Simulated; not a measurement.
**SiC under pressure**

Theory: DFT PBEsol, scalar-relativistic, plane waves, PAW. Settings: 420 eV plane-wave cutoff, Γ-centred 12×12×6 mesh, fixed occupations. No spin polarisation. Phonons by linear response, acoustic sum rule imposed.

Equilibrium structure at this level:
```yaml
crystal:
  lattice:
    - [3.07594, 0.00000, 0.00000]
    - [-1.53797, 2.66385, 0.00000]
    - [0.00000, 0.00000, 5.04776]
  atoms:
    - { symbol: Si, position: [0.33333, 0.66667, 0.00459] }
    - { symbol: Si, position: [0.66667, 0.33333, 0.50459] }
    - { symbol: C, position: [0.33333, 0.66667, 0.38041] }
    - { symbol: C, position: [0.66667, 0.33333, 0.88041] }
```

Optical modes at Γ (cm⁻¹) at zero pressure: 253, 591, 757, 757, 761, 790, 826.

Question: Under hydrostatic pressure the same modes lie at 249, 628, 824, 830, 830, 856, 897 cm⁻¹. What is the pressure, and how much has the cell shrunk?

Answer: 18 GPa; the volume is 6.8 % smaller.

Cost: 2 runs of about 11 core-minutes in all, on AMD EPYC 7R43 (Zen 3), Intel Xeon 6975P-C (Granite Rapids) (shared hosts).